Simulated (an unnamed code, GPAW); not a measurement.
Given: the input of a run of GPAW 26.7.0 (ASE script) on PtS. Atoms were shifted at random by some hundredths of an Å from the given cell, which wasn't relaxed again for these runs. The cell comes from a database or a generator and needn't be the stable form of this composition.

run.py

```python
from ase import Atoms
from ase.dft.bandgap import bandgap
from ase.io import write
from ase.units import GPa
from ase.parallel import parprint
from gpaw import GPAW, PW, setup_paths

setup_paths.insert(0, '.')

atoms = Atoms(['Pt', 'Pt', 'S', 'S'],
              cell=[[3.49446173, 0.0, 0.0],
                    [0.0, 3.49446173, 0.0],
                    [0.0, 0.0, 6.11629389]],
              scaled_positions=[[0.03214, 0.514937, 0.003486],
                                [0.494337, 0.00818, 0.500578],
                                [0.001162, -0.016268, 0.252555],
                                [-0.018884, -0.004422, 0.75215]],
              pbc=True)

calc = GPAW(mode=PW(600),
            xc='PBEsol',
            kpts={'size': (8, 8, 5), 'gamma': True},
            occupations={'name': 'fermi-dirac', 'width': 0.05},
            nbands=39,
            convergence={'density': 1e-05, 'energy': 1e-05},
            maxiter=150,
            txt='gpaw.txt')
atoms.calc = calc
energy = atoms.get_potential_energy()
forces = atoms.get_forces()
stress = atoms.get_stress()
calc.write('gs.gpw')
write('result.traj', atoms)
parprint(f'Energy: {energy:.6f} eV')
parprint('Forces (eV/A):')
parprint(forces.round(4))
parprint('Stress (GPa):', (stress / GPa).round(3))
parprint('Fermi level:', round(calc.get_fermi_level(), 4), 'eV')
parprint(f'Gap: {bandgap(calc)[0]:.4f} eV, direct: {bandgap(calc, direct=True)[0]:.4f} eV')
```

Potentials or basis: PAW data sets generated in the run's folder for this functional, pw.

Launch:

```sh
$ gpaw-setup -f PBEsol Pt S
$ OMP_NUM_THREADS=1 mpirun -n 4 gpaw python run.py
```

**Question.** Set up the same calculation for the unnamed code. Potentials or basis there: all-electron LAPW, scalar-relativistic.

**Answer.** As run (cutoffs and basis follow the program's own potentials, and thresholds, step limits or extra output files can differ):

The input input.yaml:

```yaml
crystal:
  lattice:
    - [3.49446173, 0.0, 0.0]
    - [0.0, 3.49446173, 0.0]
    - [0.0, 0.0, 6.11629389]
  atoms:
    - { symbol: Pt, position: [0.03214, 0.514937, 0.003486] }
    - { symbol: Pt, position: [0.494337, 0.00818, 0.500578] }
    - { symbol: S, position: [0.001162, -0.016268, 0.252555] }
    - { symbol: S, position: [-0.018884, -0.004422, 0.75215] }
kpoints:
  mp_grid: { grid: [8, 8, 5] }
scf:
  occupations: { method: fermi_dirac, width: 0.05 }
hamiltonian:
  xc: pbesol
  pseudopotentials: { kind: all_electron, lapw: { basis_error: 0.001 } }
output:
  forces: true
  stress: true
  eigenvalues: true
  populations: true
```

Potentials or basis: all-electron LAPW, scalar-relativistic.

Launch:

```console
$ dft run input.yaml --threads 2 --pin off --max-ram 8192MiB --backend cpu --events-out ev --progress --plain --runs-dir out
```

Both were run:

|  | GPAW | unnamed code |
| --- | --- | --- |
| Pressure | -2.3 GPa | -2.5 GPa |
| Largest force | 2.059 eV/Å | 2.085 eV/Å |

Where the unnamed code's input types no cutoff or centring, it takes its own default and a Γ-centred mesh.

Pressure is positive in compression.

Wall time of the runs with 4 atoms in the input: PBEsol single point in the unnamed code, 7.4 min on 2 threads of Intel Xeon at 2.5 GHz (Skylake/Cascade Lake). The hosts were shared with other jobs. The unnamed code was a development build.
